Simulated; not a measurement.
**Does GePdS3 in R3 form from GeS and PdS2?**

Plane-wave DFT with scalar-relativistic PAW potentials, cutoff 420 eV, Γ-centred meshes chosen by cell and gap, Gaussian smearing with energies taken to zero width. Every cell was relaxed (cell and atoms) in a run of its own, within the symmetry of its start. Functional: PBE.

The ternary relaxed to R3, 5 atoms in the computed cell, a = 6.386 Å, c = 9.047 Å; sites (symmetry × multiplicity) Ge 3. × 3, Pd 3. × 3, S 1 × 9.

Total energies hold large constants for each element; a whole number of eV per atom of each element is taken off below, which cancels in a balanced reaction.

| compound | lowest structure computed | structures tried | V (Å³/atom) | gap on mesh (eV) | E (eV per formula unit, common shift removed) |
| --- | --- | --- | --- | --- | --- |
| GePdS3 | R3 | 2 | 21.30 | 0.00 | 0.0446 |
| GeS | Pnma | 7 | 22.03 | 1.24 | -0.5819 |
| PdS2 | Pbca | 4 | 22.38 | 0.71 | -0.8379 |

Question: Balance the reaction and work out its energy at 0 K.

Answer: The balance is GeS + PdS2 → GePdS3. ΔE = 1.464 eV per formula unit, 293 meV/atom, and the volume changes by -4.2 %. This form of the ternary lies above these binaries, so at 0 K it is at best metastable, by at least this much, an amount that few known phases reach. A lower form of a binary that wasn't tried would raise the value, and a lower form of the ternary would lower it.

Each cell of GeS, PdS2 holds layers, and where no dispersion correction was added their binding is poorly described.

Cost: 4 timed runs behind this (PBE cell relaxation; inputs of 5 to 12 atoms) needed 10 s to 11 min of wall time each, on 1 to 4 threads of AMD EPYC 7R43 (Zen 3) or Arm Neoverse V2. Launch command of the longest: `dft run input.yaml --threads 1 --pin off --max-ram 2560MiB --backend cpu --events-out ev --progress --plain --runs-dir out`. The hosts were shared with other jobs. The program was a development build.
